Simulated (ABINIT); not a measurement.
The system is CdO2.

```
Cd O
1.0
     3.47623    0.00000    0.00000
    -1.73811    3.01050    0.00000
     0.00000    0.00000    4.14808
Cd O
1 2
Direct
  0.00000 0.00000 0.00000
  0.33333 0.66667 0.24422
  0.66667 0.33333 0.75578
```

The cell comes from a database or a generator and needn't be the stable form of this composition.

```yaml
Program: ABINIT 10.8.3 (patched build)
Task: single point
Functional: PBE
Potentials_or_basis: JTH PAW PBE v2.0
Cutoff: 626 eV
k_mesh: 9 × 9 × 7
Occupations: fermi-dirac, width 0.05 eV
Spin: no spin polarisation
```

On this cell: pressure -5.7 GPa; largest force 0.101 eV/Å; band gap on the k mesh none (metal or under the smearing width).

The same run follows on a disturbed copy (atoms moved at random, drawn with an rms of 0.05 Å):

```
Cd O
1.0
     3.47623    0.00000    0.00000
    -1.73811    3.01050    0.00000
     0.00000    0.00000    4.14808
Cd O
1 2
Direct
  0.99450 0.00472 0.99246
  0.34136 0.66529 0.24291
  0.68025 0.34163 0.74211
```

**Question.** What changes?

**Answer.** The energy (extrapolated to zero smearing) moves by +7.4 meV/atom; pressure -6.4 GPa; largest force 0.519 eV/Å; band gap on the k mesh none (metal or under the smearing width).

Forces in eV/Å, atoms in the order of the input:
```
Cd   0.518 -0.035  0.002
O   -0.258  0.003 -0.186
O   -0.260  0.032  0.184
```

Stress tensor (GPa, compression positive):
```
-6.21  0.01  0.02
 0.01 -6.51 -0.01
 0.02 -0.01 -6.61
```

Cost: of two timed runs behind this (PBE single point; inputs of 3 atoms), the shorter took 2.7 min of wall time and the longer 11 min, on one thread of Arm Neoverse V1. Launch command: `abinit run.abi > log 2>&1`. The hosts were shared, so the times are rough.
